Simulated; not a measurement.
**ZrO2 with carbon replacing Zr: what each run costs**

ZrO2 with carbon replacing Zr, neutral cell. Cell: 48 atoms, space group P1, a = 8.895 Å, b = 8.895 Å, c = 8.895 Å, α = 107.50°, β = 110.54°, γ = 110.40°.

All runs are DFT with the program on 4 threads of Arm Neoverse V2 (aarch64; 32 cores open to the job, memory cap 8.0 GiB, no GPU), a shared host.

(1) Rank the runs by wall time, shortest first.
A. single point, PBE, 420 eV, 3×3×3 k-points, smearing 0.01 eV
B. single point at relaxed positions, r2SCAN, 500 eV, 3×3×3 k-points, smearing 0.01 eV
C. relaxation of the ions, PBE, 420 eV, 3×3×3 k-points, smearing 0.01 eV

Results:

(1) A (1.8 min, 3.3 GiB), B (3 min, 5.1 GiB), C (16 min, 3.9 GiB).
